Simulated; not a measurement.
**CuPd under changes of volume**

One of the cells (13.408 Å³/atom); the others are scaled copies at fixed shape and fractional positions:

```
Pd Cu
1.0
     1.35458    0.78207    4.21895
    -1.35458    0.78207    4.21895
     0.00000   -1.56413    4.21895
Pd Cu
1 1
Direct
  0.50000 0.50000 0.50000
  0.00000 0.00000 0.00000
```

The cell comes from a database or a generator and needn't be the stable form of this composition.

- Program: an electronic-structure code
- Functional: LDA
- Potentials or basis: all-electron LAPW, scalar-relativistic
- Cutoff: 286 eV (chosen from the basis error)
- Basis error allowed: 0.001 eV/atom
- k mesh: 11 × 11 × 11
- Occupations: fermi-dirac, width 0.05 eV
- Spin: no spin polarisation

```csv
volume (Å³/atom),energy over the lowest point (meV/atom),pressure (GPa)
12.604,0.00,1.5
12.872,1.22,-2.8
13.140,9.19,-6.6
13.408,23.06,-9.9
13.676,?,?
13.945,65.67,-15.3
14.213,93.17,-17.4
```

Question: What does the run at 13.676 Å³/atom give?

Answer: Energy over the lowest point 42.11 meV/atom; pressure -12.7 GPa.

Worked out: A Birch-Murnaghan fit of order 3 (a polynomial in V^(-2/3)) to the other rows has its minimum at 12.69 Å³/atom with B0 = V·E''(V) = 208 GPa and B' = 5.2 at fixed shape and positions, which overstates the stiffness. It gives 42.06 meV/atom at 13.676 Å³/atom, against the run's 42.11, and -dE/dV = -12.8 GPa, against -12.7.

Energies are extrapolated to zero smearing.

Timing: 7 timed runs behind this (LDA single point; inputs of 2 atoms) took 48 to 51 s of wall time each (median 48 s), on one thread of Arm Neoverse V1. Launch command: `dft run input.yaml --threads 1 --pin off --max-ram 3072MiB --backend cpu --events-out ev --progress --plain --runs-dir out`. The hosts were shared, and the program was a development build.
